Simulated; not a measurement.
# NiO2: tests of the settings

This session on NiO2 sets out to sweep the set of potentials.

Method: DFT r2SCAN, scalar-relativistic, plane waves, PAW for the base; runs at other levels say so in their headings and inputs.

1 further run of the same task is left out (set aside as unsound or not needed). Runs told in other sessions of the task aren't counted.

### 1 The structure to begin with

Symmetry: C2/m, No. 12, monoclinic system. Conventional cell: a = 4.875 Å, b = 2.814 Å, c = 4.802 Å, α = 90.00°, β = 109.55°, γ = 90.00°. Around Ni (site symmetry 2/m) lie 6 O at 1.92 to 1.95 Å. Around O (site symmetry m) lie 3 Ni at 1.92 to 1.95 Å.

Cell or atoms stand a little off a more symmetric structure (R-3m at a tolerance of 0.3 Å), so results at this geometry aren't those of that ideal crystal.

As a file:

```
CELL_PARAMETERS angstrom
2.43770 -1.40705 0.00000
2.43770 1.40705 0.00000
-1.60732 0.00000 4.52531
ATOMIC_POSITIONS crystal
Ni 0.00000 0.00000 0.00000
O 0.73800 0.73800 0.23100
O 0.26200 0.26200 0.76900
```

The structure comes from the Crystallography Open Database; it is used as listed.

### 2 The base run, which the others are set against

input.yaml

```yaml
crystal:
  lattice:
    - [2.4377, -1.40705, 0.0]
    - [2.4377, 1.40705, 0.0]
    - [-1.60732, 0.0, 4.52531]
  atoms:
    - { symbol: Ni, position: [0.0, 0.0, 0.0] }
    - { symbol: O, position: [0.738, 0.738, 0.231] }
    - { symbol: O, position: [0.262, 0.262, 0.769] }
basis:
  ecutwfc: 500
kpoints:
  mp_grid: { grid: [12, 12, 6] }
hamiltonian:
  xc: r2scan
scf:
  occupations: { method: gaussian, width: 0.02 }
output:
  forces: true
  stress: true
  eigenvalues: true
  populations: true
```

It was run beforehand and gave: -2326.5355 eV/atom at zero smearing, pressure -18.41 GPa, largest force 2.226 eV/Å, gap on the mesh 1.15 eV, in 9 SCF cycles and 10 s.

### 3 Set of potentials: PAW (harder set)

Edit input.yaml of step 2 so:

```diff
@@ -9,4 +9,3 @@
     - { symbol: O, position: [0.262, 0.262, 0.769] }
-basis:
-  ecutwfc: 500
+basis: {}
 kpoints:
@@ -15,2 +14,3 @@
   xc: r2scan
+  pseudopotentials: { kind: paw, source: dft }
 scf:
@@ -21,2 +21 @@
   eigenvalues: true
-  populations: true
```

Run with:

```bash
$ dft run input.yaml --threads 1 --pin off --max-ram 2560MiB --backend cpu --events-out ev --progress --plain --runs-dir out
```

The log of the run (excerpt; [...] marks lines left out):

```text
Warning: RAYON_NUM_THREADS=1 ignored (pool sized by the plan → 1); use --threads N
[...]
Pseudopotentials: kind: paw
Pseudopotential: Ni, paw, valence charge 18, recommended cutoff 920 eV (normal), Ni.paw
Pseudopotential: O, paw, valence charge 6, recommended cutoff 1050 eV (meta_gga), O.paw
Functional definition: r2SCAN
[...]
Crystal: 3 atoms, lattice volume = 31.043 Å³
Basis set: ecut = 1050 eV, 2435 PW (Γ), exchange–correlation on 144×144×240 points (64 copies of the dense FFT grid, shifted against one another)
Bands: 19, of which v1, the nominal top of the filled ones, is band 15 counted from 1 (14 counted from 0)
Symmetry: 4 space group operations
Space group: C2/m (ITA 12), of the structure as read, at distance tolerance 3.1e-5 Å
k-points: 242 of 864
[...]
SCF iter   1: F=—  HF=-6984.575676 eV  |F-HF|=—  |Δ(HF+E_count)|=         —  Δρ=3.70e-1  dr2=4.13e1  dr2_τ=4.40e0  ethr=3.10e-3  ⟨swp⟩=5.6  Hψ=20914  notcnv=0
[...]
SCF iter  10: F=-6979.563821 eV  HF=-6979.563821 eV  |F-HF|=3.57e-9  |Δ(HF+E_count)|=   8.32e-8  Δρ=6.35e-6  dr2=6.48e-9  dr2_τ=5.72e-9  ethr=3.33e-10  ⟨swp⟩=3.5  Hψ=20742  notcnv=0
[...]
SCF converged after 10 iterations
Free energy (F): -6979.563821 eV
[...]
E sigma→0 (E₀):  -6979.563821 eV
Fermi energy:    7.451892 eV
[...]
--- Forces (eV/Å), atoms counted from 1 ---
  atom   1  Ni     0.00000000     0.00000000     0.00000000
  atom   2  O      0.24215579     0.00000000    -2.20577891
  atom   3  O     -0.24215579    -0.00000000     2.20577891
[...]
--- Stress (GPa, compression-positive) ---
      -17.152364      -0.000000       2.512801
       -0.000000     -15.768997       0.000000
        2.512708       0.000000     -22.061037
  P = ⅓ Tr σ = -18.3275 GPa (-183.275 kbar)
--- Band table (eV; the first three rows and the last of 242) ---
  k-point 0: bands = ["-100.7435", "-59.6469", "-59.6250", "-59.5215", "-12.8702", "-10.9411", "1.2267", "2.3346", "2.4016", "4.7719", "4.8352", "6.1350", "6.2805", "6.3527", "6.7024", "9.1346", "9.2696", "15.1501", "18.8492"]
[...]
```

It took 28 s on 1 thread of Intel Xeon 6975P-C (Granite Rapids), shared host; peak memory 1.1 GiB.

Result: -2326.5213 eV/atom at zero smearing, pressure -18.33 GPa, largest force 2.219 eV/Å and a gap of 1.15 eV on the mesh.

### 4 Set of potentials set to norm-conserving potentials

Edit input.yaml of step 3 so:

```diff
@@ -14,3 +14,3 @@
   xc: r2scan
-  pseudopotentials: { kind: paw, source: dft }
+  pseudopotentials: { kind: nc }
 scf:
```

Run with:

```bash
$ dft run input.yaml --threads 1 --pin off --max-ram 2560MiB --backend cpu --events-out ev --progress --plain --runs-dir out
```

The log of the run (excerpt; [...] marks lines left out):

```text
Warning: RAYON_NUM_THREADS=1 ignored (pool sized by the plan → 1); use --threads N
[...]
Pseudopotentials: kind: nc
Pseudopotential: Ni, nc, valence charge 18, recommended cutoff 1400 eV (normal), Ni.nc.paw
Pseudopotential: O, nc, valence charge 6, recommended cutoff 1290 eV (normal), O.nc.paw
[... 1 set-up line as earlier in the session ...]
[...]
Crystal: 3 atoms, lattice volume = 31.043 Å³
Basis set: ecut = 1400 eV, 3695 PW (Γ), exchange–correlation on 144×144×240 points (64 copies of the dense FFT grid, shifted against one another)
Bands: 19, of which v1, the nominal top of the filled ones, is band 15 counted from 1 (14 counted from 0)
[... 2 set-up lines as earlier in the session ...]
k-points: 242 of 864
[...]
SCF iter   1: F=—  HF=-6083.080212 eV  |F-HF|=—  |Δ(HF+E_count)|=         —  Δρ=3.97e-1  dr2=4.16e1  dr2_τ=1.62e2  ethr=3.10e-3  ⟨swp⟩=7.9  Hψ=28375  notcnv=0
[...]
SCF iter  10: F=-6077.953343 eV  HF=-6077.953343 eV  |F-HF|=4.88e-9  |Δ(HF+E_count)|=   3.79e-8  Δρ=8.34e-6  dr2=6.63e-9  dr2_τ=1.96e-8  ethr=3.33e-10  ⟨swp⟩=8.5  Hψ=27075  notcnv=0
[...]
SCF converged after 10 iterations
Free energy (F): -6077.953343 eV
[...]
E sigma→0 (E₀):  -6077.953343 eV
Fermi energy:    7.390011 eV
[...]
--- Forces (eV/Å), atoms counted from 1 ---
  atom   1  Ni     0.00000000     0.00000000     0.00000000
  atom   2  O      0.23543858     0.00000000    -2.19990815
  atom   3  O     -0.23543858    -0.00000000     2.19990815
[...]
--- Stress (GPa, compression-positive) ---
      -16.869102      -0.000000       2.443825
       -0.000000     -15.573532       0.000000
        2.443825       0.000000     -22.058043
  P = ⅓ Tr σ = -18.1669 GPa (-181.669 kbar)
--- Band table (eV; the first three rows and the last of 242) ---
  k-point 0: bands = ["-100.8653", "-59.7125", "-59.6885", "-59.5821", "-12.9689", "-11.0406", "1.1942", "2.2486", "2.3210", "4.8238", "4.8811", "6.1826", "6.1872", "6.2593", "6.6197", "9.0257", "9.1573", "15.0546", "18.7831"]
[...]
```

Run time: 34 s. Hardware: 1 thread of Intel Xeon 6975P-C (Granite Rapids), shared host; peak memory 1.1 GiB.

Result: -2025.9844 eV/atom at zero smearing, pressure -18.17 GPa, largest force 2.212 eV/Å and a gap of 1.03 eV on the mesh.

### 5 The sweep of the set of potentials side by side

The atoms stay where they are; pressure is positive in compression.

```tsv
set of potentials	cutoff (eV)	gap on the mesh (eV)	pressure (GPa)	largest force (eV/Å)	CPU time	time against the first
PAW (default set)	500	1.15	-18.4	2.226	10 s	1
PAW (harder set)	1050	1.15	-18.3	2.219	28 s	2.8
norm-conserving potentials	1400	1.03	-18.2	2.212	34 s	3.3
```

CPU times come from a shared host, so they are rough.

### 6 Outcome

```
                                 quantity                                                                              value
gap on the mesh (eV) by set of potentials  PAW (default set): 1.15; PAW (harder set): 1.15; norm-conserving potentials: 1.03
```

What this shows: The gap on the mesh runs from 1.03 eV (norm-conserving potentials) to 1.15 eV (PAW (default set)). The sets of potentials differ by 0.2 GPa in pressure; their total energies have different zeros and cannot be compared. The listed cell is far from this method's equilibrium (-18.4 GPa, forces up to 2.23 eV/Å), so its values are not those of the relaxed crystal.

No run allows spin polarisation, though the cell holds Ni.
